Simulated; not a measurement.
# SnAs (Fm-3m): equation of state

The task here is to estimate one member of a computed series from the others.

The COD entry's cell or inner coordinates are ideal or old and differ from later refinements, so a difference from it is no clean test against experiment.

Program: an electronic-structure code. Level of theory: DFT PBE, scalar-relativistic, plane waves, PAW. These are calculated values, not measurements.

## The system as given

It takes space group Fm-3m (No. 225, cubic). The conventional cell has a = 5.805 Å, b = 5.805 Å, c = 5.805 Å, α = 90.00°, β = 90.00°, γ = 90.00°. Around Sn (site symmetry m-3m) lie 6 As at 2.90 Å. As (site symmetry m-3m) is surrounded by 6 Sn at 2.90 Å.

Coordinates:

```cif
data_structure
_symmetry_space_group_name_H-M 'P 1'
_symmetry_Int_Tables_number 1
_cell_length_a 4.1048
_cell_length_b 4.1048
_cell_length_c 4.1048
_cell_angle_alpha 60.000
_cell_angle_beta 60.000
_cell_angle_gamma 60.000
_cell_volume 48.90
loop_
_atom_site_label
_atom_site_type_symbol
_atom_site_fract_x
_atom_site_fract_y
_atom_site_fract_z
_atom_site_occupancy
Sn1 Sn 0.00000 0.00000 0.00000 1
As1 As 0.50000 0.50000 0.50000 1
```

An earlier run at PBE left this cell at 24.452 Å³/atom and -0.01 GPa (14×14×14 mesh).

Volume factors to run: 0.980, 1.020, 0.960, 1.040.

The first run:

File input.yaml:

```yaml
crystal:
  lattice:
    - [0.0, 2.8830229111, 2.8830229111]
    - [2.8830229111, 0.0, 2.8830229111]
    - [2.8830229111, 2.8830229111, 0.0]
  atoms:
    - { symbol: Sn, position: [0.0, 0.0, 0.0] }
    - { symbol: As, position: [0.5, 0.5, 0.5] }
basis:
  ecutwfc: 420
  ecutrho_ratio: 4
kpoints:
  mp_grid: { grid: [14, 14, 14] }
hamiltonian:
  xc: pbe
scf:
  occupations: { method: gaussian, width: 0.05 }
output:
  forces: true
  stress: true
  eigenvalues: true
```

The run is started by

```bash
$ dft run input.yaml --threads 1 --pin off --max-ram 2560MiB --backend cpu --events-out ev --progress --plain --runs-dir out
```

Steps of the session up to this table: Volume × 0.980; Volume × 1.020; At 0.960 of the relaxed volume; Scaling the volume by 1.040.

One of the session's tables, all rows but one given; the rest of the session is left out.

| volume (Å³/atom) | energy (meV/atom) | pressure (GPa) |
| --- | --- | --- |
| 23.474 | 8.38 | 2.84 |
| 23.963 | 2.00 | 1.34 |
| 24.452 | 0.00 | -0.01 |
| 24.941 | ? | ? |
| 25.430 | 7.31 | -2.29 |

Estimate the missing values for volume (Å³/atom) = 24.941.

Worked estimate for «energy (meV/atom)». A straight line through the neighbours (24.452, 0.00) and (25.430, 7.31) gives 0.00 + (7.31 − 0.00) × (24.941 − 24.452) / (25.430 − 24.452) = 3.65; a parabola fitted to 3 rows on both sides gives 1.77.

As computed: energy (meV/atom): 1.91; pressure (GPa): -1.22. In «energy (meV/atom)» the line misses by +1.74 and the parabola by -0.14.

volume (Å³/atom), energy (meV/atom) and a bar:
```
    23.47        8.4 ##############################
    23.96        2.0 #######
    24.45        0.0 
    24.94        1.9 #######
    25.43        7.3 ##########################
```

Limits of these values: Spin–orbit coupling is left out, though the cell holds Sn; it can open a gap where p bands cross.

Time and hardware: 5 of the runs behind this (PBE single point; inputs of 2 atoms) took 4.5 to 27 s of wall time each (median 4.6 s), on one thread of Arm Neoverse V1. The hosts were shared, so the times are rough. The program was a development build.
